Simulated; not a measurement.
## What moves the pressure of YbAs?

```xyz
2
Lattice="0.0000 2.8490 2.8490 2.8490 0.0000 2.8490 2.8490 2.8490 0.0000" Properties=species:S:1:pos:R:3 pbc="T T T"
Yb    0.0000    0.0000    0.0000
As    2.8490    2.8490    2.8490
```

Atom numbers follow the list: Yb1, As2.

The cell is COD entry 9008770, as deposited and not checked against the literature; nothing was relaxed.

Where the f shell is localised, expect the real compound to differ from this run without U.

These are results of an electronic-structure code, DFT, PBE, all-electron LAPW, scalar-relativistic, not measurements.

The runs use a Γ-centred 10×10×10 k mesh, Fermi–Dirac smearing of 0.05 eV, basis error target 1 meV/atom, no spin polarisation.

Spin–orbit coupling is off unless a change turns it on.

In this reference run the pressure is 3.7 GPa (positive in compression). Each change below is made alone, on the same k mesh, with fractional coordinates held unless an atom is moved; x, y and z are the Cartesian axes.

(1) Order the changes by the shift of the pressure, most negative first.
A. volume scaled by 1.03
B. atom 2 (As) moved by (0.0849, 0.0849, 0.0000) Å
C. x and y strained by +2 %, z held
D. z strained by +1 % at fixed volume
E. volume scaled by 0.97

Answers

(1) C (-2.6 GPa), A (-2.0 GPa), D (0.0 GPa), B (+0.4 GPa), E (+2.3 GPa).

Run times: 6 timed runs behind this (inputs of 2 atoms) took 14 to 76 s of wall time each (median 25 s), on one thread (processor not recorded). The program was a development build.
